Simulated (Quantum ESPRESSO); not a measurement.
Here is a Quantum ESPRESSO 7.5 calculation.

pw.in

```
&CONTROL
  calculation = 'scf'
  prefix = 'pwscf'
  outdir = './tmp'
  pseudo_dir = './pseudo'
  tprnfor = .true.
  tstress = .true.
  disk_io = 'nowf'
/
&SYSTEM
  ibrav = 0
  nat = 5
  ntyp = 3
  ecutwfc = 88
  nbnd = 28
  occupations = 'smearing'
  smearing = 'fd'
  degauss = 0.00367493
/
&ELECTRONS
  conv_thr = 1d-09
  electron_maxstep = 120
  mixing_beta = 0.5
/
ATOMIC_SPECIES
Cs   132.9055 Cs_ONCV_PBE-1.2.upf
Ca    40.0780 Ca_ONCV_PBE-1.2.upf
F     18.9984 F_ONCV_PBE-1.2.upf
CELL_PARAMETERS angstrom
   4.5205310300    0.0000000000    0.0000000000
   0.0000000000    4.5205310300    0.0000000000
   0.0000000000    0.0000000000    4.5205310300
ATOMIC_POSITIONS crystal
Cs     0.0000000000    0.0000000000    0.0000000000
Ca     0.5000000000    0.5000000000    0.5000000000
F      0.5000000000    0.5000000000    0.0000000000
F      0.5000000000    0.0000000000    0.5000000000
F      0.0000000000    0.5000000000    0.5000000000
K_POINTS automatic
4 4 4 0 0 0
```

Potentials or basis: SG15 PBE 1.2.

Command:

```console
$ OMP_NUM_THREADS=1 mpirun -n 4 pw.x -nk 2 -in pw.in > pw.out
```

(1) Estimate the band gap on the k mesh.

(2) Predict the pressure.

## Answers

(1) 7.20 eV, indirect (least direct gap 7.23 eV).

(2) 2.0 GPa.

Caveat: spin-orbit coupling is left out, which moves the levels of the heavy elements.

A run of the PBE single point behind this (5 atoms in its input) needed 14 s of wall time on 4 MPI ranks of Arm Neoverse V2. The host was shared, so the time is rough.
